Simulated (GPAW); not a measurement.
# PtS2 (P-3m1) in GPAW: equation of state with r2SCAN

Aim: the equation of state of PtS2 with r2SCAN.

Everything below comes from runs of GPAW 26.7.0. Logs are shortened: lines on timing, memory, paths and dates and some standing lists are left out, and cuts for length are marked. The log counts tension as positive stress, the text compression.

## (1) The crystal as given

It takes space group P-3m1 (No. 164, trigonal). The conventional cell has a = 3.543 Å, b = 3.543 Å, c = 5.039 Å, α = 90.00°, β = 90.00°, γ = 120.00°. Pt (site symmetry -3m) is surrounded by 6 S at 2.34 Å. Around S (site symmetry 3m) lie 3 Pt at 2.34 Å.

## (2) Equation of state, r2SCAN

Input file run.py:

```python
from ase import Atoms
from ase.eos import EquationOfState
from ase.io import Trajectory
from ase.units import GPa
from ase.parallel import parprint
from gpaw import GPAW, PW

atoms = Atoms(['Pt', 'S', 'S'],
              cell=[[3.5432, 0.0, 0.0],
                    [-1.7716, 3.0685012107, 0.0],
                    [0.0, 0.0, 5.0388]],
              scaled_positions=[[0.0, 0.0, 0.0],
                                [0.6666666667, 0.3333333333, 0.773],
                                [0.3333333333, 0.6666666667, 0.227]],
              pbc=True)

traj = Trajectory('eos.traj', 'w')
volumes, energies = [], []
for x in [0.94, 0.96, 0.98, 1.0, 1.02, 1.04, 1.06]:
    a = atoms.copy()
    a.set_cell(atoms.cell * x**(1 / 3), scale_atoms=True)
    calc = GPAW(mode=PW(600),
                xc='MGGA_X_R2SCAN+MGGA_C_R2SCAN',
                kpts={'size': (7, 7, 4), 'gamma': True},
                occupations={'name': 'fermi-dirac', 'width': 0.05},
                nbands=26,
                convergence={'density': 1e-05, 'energy': 1e-05},
                maxiter=150,
                txt=f'eos-{x:.2f}.txt')
    a.calc = calc
    energies.append(a.get_potential_energy(force_consistent=True))
    volumes.append(a.get_volume())
    p = -a.get_stress()[:3].mean() / GPa
    calc.write(f'eos-{x:.2f}.gpw')
    traj.write(a)
    parprint(f'{x:.2f} {volumes[-1]:10.4f} A^3 {energies[-1]:14.6f} eV {p:9.3f} GPa', flush=True)

v0, e0, B = EquationOfState(volumes, energies, eos='birchmurnaghan').fit()
parprint(f'V0 = {v0:.4f} A^3, E0 = {e0:.6f} eV, B0 = {B / GPa:.2f} GPa')
```

Potentials or basis: GPAW PAW data sets (gpaw-data 1.2.1), pw.

Started as:

```
OMP_NUM_THREADS=1 mpirun -n 4 gpaw python run.py
```

What it wrote:

```text
__  _  _
 | _ |_)|_||  |
 |__||  | ||/\| - 26.7.0

Input parameters:
  mode=PW(ecut=600.0),
  convergence={'density': 1e-05, 'energy': 1e-05},
  kpts=MonkhorstPack(size=(7, 7, 4), gamma=True),
  maxiter=150,
  nbands=26,
  occupations=Occupations(name='fermi-dirac', width=0.05),
  xc=XC(name='MGGA_X_R2SCAN+MGGA_C_R2SCAN')

Diagonalizing LCAO Hamiltonian
Converting LCAO to pw mode

            S

         S

       Pt

Atoms  # Å, Bohr magnetons
|   | symbol |         x |        y |        z |    initial magnetic moments |
|---|--------|-----------|----------|----------|-----------------------------|
| 0 |     Pt |  0.000000 | 0.000000 | 0.000000 | ( 0.0000,  0.0000,  0.0000) |
| 1 |      S |  1.735435 | 1.001954 | 3.815480 | ( 0.0000,  0.0000,  0.0000) |
| 2 |      S | -0.000000 | 2.003907 | 1.120458 | ( 0.0000,  0.0000,  0.0000) |

Unit cell  # Å
| periodic |         x |        y |        z |  lengths |     angles |
|----------|-----------|----------|----------|----------|------------|
|      yes |  3.470870 | 0.000000 | 0.000000 | 3.470870 |  90.000000 |
|      yes | -1.735435 | 3.005861 | 0.000000 | 3.470870 |  90.000000 |
|      yes |  0.000000 | 0.000000 | 4.935938 | 4.935938 | 120.000000 |

Number of symmetries: 12
Symmetry operations  # r_c * U_cc + t_c -> r_c
|    | kind |            matrix            |
|----|------|------------------------------|
|  0 |  σ   |  1, 1, 0,  0,-1, 0,  0, 0, 1 |
|  1 |  S6  |  1, 1, 0, -1, 0, 0,  0, 0,-1 |
|  2 |  E   |  1, 0, 0,  0, 1, 0,  0, 0, 1 |
|  3 |  C2  |  1, 0, 0, -1,-1, 0,  0, 0,-1 |
|  4 |  C2  |  0, 1, 0,  1, 0, 0,  0, 0,-1 |
|  5 |  C3  |  0, 1, 0, -1,-1, 0,  0, 0, 1 |
|  6 |  S6  |  0,-1, 0,  1, 1, 0,  0, 0,-1 |
|  7 |  σ   |  0,-1, 0, -1, 0, 0,  0, 0, 1 |
|  8 |  σ   | -1, 0, 0,  1, 1, 0,  0, 0, 1 |
|  9 |  i   | -1, 0, 0,  0,-1, 0,  0, 0,-1 |
| 10 |  C3  | -1,-1, 0,  1, 0, 0,  0, 0, 1 |
| 11 |  C2  | -1,-1, 0,  0, 1, 0,  0, 0,-1 |

BZ-sampling:
  Number of BZ points: 196
  Number of IBZ points: 28

  Monkhorst-Pack size: [7, 7, 4]
  Monkhorst-Pack shift: [0.0, 0.0, 0.125]

K-points  # in reciprocal-cell coordinates
|     |                                coordinates |     weight |
|-----|--------------------------------------------|------------|
|   0 | (  0.00000000,   0.00000000,   0.00000000) | 0.00510204 |
|   1 | (  0.00000000,   0.00000000,   0.25000000) | 0.01020408 |
|   2 | (  0.00000000,   0.00000000,   0.50000000) | 0.00510204 |
|   3 | (  0.14285714,   0.00000000,  -0.25000000) | 0.03061224 |
|   4 | (  0.14285714,   0.00000000,   0.00000000) | 0.03061224 |
|   5 | (  0.14285714,   0.00000000,   0.25000000) | 0.03061224 |
|   6 | (  0.14285714,   0.00000000,   0.50000000) | 0.03061224 |
|   7 | (  0.28571429,  -0.14285714,   0.00000000) | 0.03061224 |
|   8 | (  0.28571429,  -0.14285714,   0.25000000) | 0.06122449 |
|   9 | (  0.28571429,  -0.14285714,   0.50000000) | 0.03061224 |
| ... |                                            |            |
|  27 | (  0.42857143,   0.42857143,   0.50000000) | 0.03061224 |

Plane wave coefficients: 1733
Cutoff: 600.0 eV

Spin-components: 1 (collinear spins)
Bands:           26
Projectors:      16
Spin-degeneracy: 2
Datatype:        complex128

Parallelization:
  kpt:    4
  domain: 1
  band:   1

Density:
  Valence electrons: 28.0
  Components: 1
  Grid points: [20 20 28]
  Charge: 0.0  # |e|

Potential:
  Grid points: [20 20 28]

species:
  Pt:
    name:    Platinum
    Z:       78.0
    valence: 16
    core:    62
    charge:  0.0  # [|e|]
    compensation charges:
      type: gauss
      rc: 0.41  # [Å]
      lmax: 2
    cutoffs:
      filter: 2.26  # [Å]
      core: 2.26  # [Å]
    projectors
    | kind |    occ | energy [eV] | rcut [Å] |
    |------|--------|-------------|----------|
    |   6s |  1.000 |      -5.628 |    1.307 |
    |   5p |  6.000 |     -56.051 |    1.371 |
    |   6p |  0.000 |      -0.845 |    1.371 |
    |   5d |  9.000 |      -6.153 |    1.307 |
    |    s |        |      21.583 |    1.307 |
    |    d |        |      21.058 |    1.307 |

    Using partial waves for Pt as LCAO basis

  S:
    name:    Sulfur
    Z:       16.0
    valence: 6
    core:    10
    charge:  0.0  # [|e|]
    compensation charges:
      type: gauss
      rc: 0.24  # [Å]
      lmax: 2
    cutoffs:
      filter: 1.77  # [Å]
      core: 1.66  # [Å]
    projectors
    | kind |    occ | energy [eV] | rcut [Å] |
    |------|--------|-------------|----------|
    |   3s |  2.000 |     -17.254 |    0.974 |
    |   3p |  4.000 |      -7.008 |    0.979 |
    |    s |        |       9.957 |    0.974 |
    |    p |        |      20.203 |    0.979 |
    |    d |        |       0.000 |    0.900 |

    Using partial waves for S as LCAO basis

Reference energy: -522090.602563  # eV

eigensolver:
  PPCG
  Converge bands: occupied
  niter=2

density mixing:
  MSR1-Mixer
  Pratt-step length: 0.05
  Maximum mixing coefficient: 0.75
  Old densities: 10
  SVD Regularization: 0.005
  Good broyden scale: 1.0
  Trust region scale: 1.0
  Backstep threshold: 4.0
  History deletion threshold: 6.0
  Fourier metric: weight=20.0, sigma=0.015

occupation numbers:
  Fermi-Dirac:
    width: 0.0500  # eV

poisson solver:
  ecut: 4800.0  # eV

xc functional:
  name: MGGA_X_R2SCAN+MGGA_C_R2SCAN with 2 nearest neighbor stencil

convergence criteria:
- Maximum integral of absolute [dens]ity change: 1e-05 electrons / valence electron
- Maximum [total energy] change in last 3 cyles: 1e-05 eV / valence electron
- Maximum integral of absolute [eigenst]ate change: 4e-08 eV^2 / valence electron
maximum number of iterations: 150

SCF iterations
|iter     | |      energy | eigst |  dens |
|---------|-|-------------|-------|-------|
|iter:   1| |  -46.337164 | +0.43 |       |
|iter:   2| |  -39.274555 | -1.26 | -1.08 |
|iter:   3| |  -38.582393 | -1.78 | -1.15 |
|iter:   4| |  -38.547785 | -2.72 | -1.47 |
|iter:   5| |  -38.542641 | -2.99 | -1.75 |
|iter:   6| |  -38.542823 | -4.46 | -2.63 |
|iter:   7| |  -38.542874c| -5.21 | -3.04 |
|iter:   8| |  -38.542878c| -6.60 | -3.81 |
|iter:   9| |  -38.542878c| -7.82c| -4.40 |
|iter:  10| |  -38.542878c| -8.26c| -5.14c|

Converged in 10 steps
Energy contributions relative to reference atoms: (reference = -522090.602563)

Energy contributions:
  Kinetic:          26.838188
  Coulomb:         -24.315437
  Zero:             -0.598716
  External:          0.000000
  Xc:              -40.466912
  Entropy:          -0.000003
  Spinorbit:         0.000000
  ----------------------------
  Free energy:     -38.542879
  Extrapolated:    -38.542878

dipole moment: (-6.016590, -10.421040, -17.112438)  # |e|*Ang

Fermi level: 8.629
Eigenvalues  # (at kpt = [0.000, 0.000, 0.000])
| band index |      eig [eV] | occ [0-2] |
|------------|---------------|-----------|
|          0 |       -47.624 |     2.000 |
|        ... |               |           |
|          6 |         0.230 |     2.000 |
|          7 |         0.384 |     2.000 |
|          8 |         3.521 |     2.000 |
|          9 |         3.528 |     2.000 |
|         10 |         6.095 |     2.000 |
|         11 |         6.872 |     2.000 |
[... 8 lines left out ...]
|         20 |        21.079 |     0.000 |
|         21 |        21.494 |     0.000 |
|        ... |               |           |
|         25 |        22.918 |     0.000 |

Gap: 1.043 eV
Transition (v -> c):
  (s=0, k=3, n=13, [0.14, 0.00, -0.25]) -> (s=0, k=10, n=14, [0.29, 0.00, -0.25])
Direct/indirect transitions are different
Direct gap: 1.256 eV
Transition at: (s=0, k=10, n=13, [0.29, 0.00, -0.25])

Stress tensor  # eV/Ang^3
|         x |         y |         z |
|-----------|-----------|-----------|
| -0.146575 |  0.000000 |  0.000000 |
|  0.000000 | -0.146575 |  0.000000 |
|  0.000000 |  0.000000 | -0.114570 |

# Writing to eos-0.94.gpw (mode='')
```

It took 1.9 min on 4 MPI ranks of Arm Neoverse V2, shared host; peak memory 0.83 GiB.

What came out:

| Quantity | Value |
| --- | --- |
| Equilibrium volume | 19.39 Å³/atom (rough: see the caveat) |
| Bulk modulus at fixed shape and positions | 134 GPa (rough) |

Energy against volume, from the lowest point:
```csv
volume (Å³/atom),energy (meV/atom)
17.165,135.26
17.531,90.78
17.896,56.39
18.261,30.98
18.626,13.68
18.992,3.60
19.357,0.00
```

Caveat: the minimum lies near or beyond the end of the volumes run; the cell was scaled at fixed shape and fractional positions, which overstates the stiffness of a crystal with free parameters, most of all of layers and chains; the PAW data sets were made with another functional, which shifts forces and pressure a little. Spin-orbit coupling is left out, which matters for the levels of Pt.
